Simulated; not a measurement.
The system is HfPRu.

```
Hf Ru P
1.0
     6.39821    0.00000    0.00000
    -3.19910    5.54101    0.00000
     0.00000    0.00000    3.76749
Hf Ru P
3 3 3
Direct
  0.58351 0.00000 0.50000
  0.41649 0.41649 0.50000
  0.00000 0.58351 0.50000
  0.00000 0.24640 0.00000
  0.75360 0.75360 0.00000
  0.24640 0.00000 0.00000
  0.00000 0.00000 0.50000
  0.33333 0.66667 0.00000
  0.66667 0.33333 0.00000
```

The cell comes from a database or a generator and needn't be the stable form of this composition.

Base run:

```yaml
Program: an electronic-structure code
Functional: r2SCAN
Potentials_or_basis: built-in PAW
Cutoff: 500 eV
Density_cutoff: 2000 eV
k_mesh: 5 × 5 × 7
Occupations: fermi-dirac, width 0.05 eV
Spin: no spin polarisation
```

Its results: band gap on the k mesh none (metal or under the smearing width); pressure 0.7 GPa; largest force 0.009 eV/Å.

Q: The run is repeated on the same cell with these changes: functional from r2SCAN to PBEsol; cutoff from 500 eV to 420 eV; density cutoff from 2000 eV to 1680 eV. What comes out?

A: Band gap on the k mesh none (metal or under the smearing width); pressure -3.1 GPa; largest force 0.125 eV/Å.

Caveats: the PAW data sets come from PBE, with cores solved anew for the run's functional, which leaves a small shift of forces and pressure.

Not every run made on this cell is shown here.

Wall-clock times with 9 atoms in the input: PBEsol band structure, 52 s on 4 threads of Arm Neoverse V2; r2SCAN band structure, 80 s on 4 threads of Arm Neoverse V1. The times give a sense of scale, and aren't a controlled comparison. The hosts were shared with other jobs. The program was a development build.
